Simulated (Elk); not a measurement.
**GeSe under changes of volume**

One of the cells (22.151 Å³/atom); the others are scaled copies at fixed shape and fractional positions:

```
CELL_PARAMETERS angstrom
0.00000 2.80845 2.80845
2.80845 0.00000 2.80845
2.80845 2.80845 0.00000
ATOMIC_POSITIONS crystal
Se 0.50000 0.50000 0.50000
Ge 0.00000 0.00000 0.00000
```

Measurements of this composition are mostly on another form, of space group No. 62.

```yaml
Program: Elk 11.2.3 (patched build)
Functional: LDA
Potentials_or_basis: APW+lo converged
rgkmax: 10
k_mesh: 8 × 8 × 8
Occupations: fermi-dirac, width 0.05 eV
Spin: no spin polarisation
```

```csv
volume (Å³/atom),energy over the lowest point (meV/atom),gap on the mesh (eV)
20.822,0.00,0.37
21.265,0.46,0.30
21.708,4.83,0.23
22.151,12.71,0.16
22.594,?,?
23.037,37.33,0.04
23.481,53.47,0.02
```

Task: What does the run at 22.594 Å³/atom give?

Result: Energy over the lowest point 23.64 meV/atom; gap on the mesh 0.10 eV.

Worked out: A Birch-Murnaghan fit of order 3 (a polynomial in V^(-2/3)) to the other rows has its minimum at 20.99 Å³/atom with B0 = V·E''(V) = 72 GPa and B' = 4.7. It gives 23.65 meV/atom at 22.594 Å³/atom, against the run's 23.64.

Energies are extrapolated to zero smearing.

Caveats: some core charge leaks from the spheres.

A mesh can miss the band edges. Spin-orbit coupling on Ge, Se is left out.

Run times: 7 timed runs behind this (LDA equation of state; inputs of 2 atoms) took 31 to 36 s of wall time each (median 32 s), on 2 threads of Arm Neoverse V2. Launch command: `OMP_NUM_THREADS=2 elk`. The hosts were shared with other jobs.
